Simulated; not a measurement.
Crystal: YbS.

```
Yb S
1.0
     0.00000    2.83850    2.83850
     2.83850    0.00000    2.83850
     2.83850    2.83850    0.00000
Yb S
1 1
Direct
  0.50000 0.50000 0.50000
  0.00000 0.00000 0.00000
```

Program: an electronic-structure code. Alike in all runs: potentials or basis built-in PAW; cell as given; cutoff (eV) 420; smearing fermi-dirac 0.05 eV. Hardware: 2 threads of Arm Neoverse V1 (shared host).

**Question.** Order these runs on this cell by their wall time, lowest first.
A. task band structure; level LDA; spin collinear, ferromagnetic start; k mesh 8 × 8 × 8; points for each segment of the path 14
B. task band structure; level PBE; spin non-collinear, ferromagnetic start, SOC; k mesh 6 × 6 × 6; points for each segment of the path 14
C. task single point; level PBE; spin collinear, ferromagnetic start; k mesh 8 × 8 × 8

**Answer.** C (2.6 s), A (5.5 s), B (40 s).

Caveats: the starting moments weren't kept.
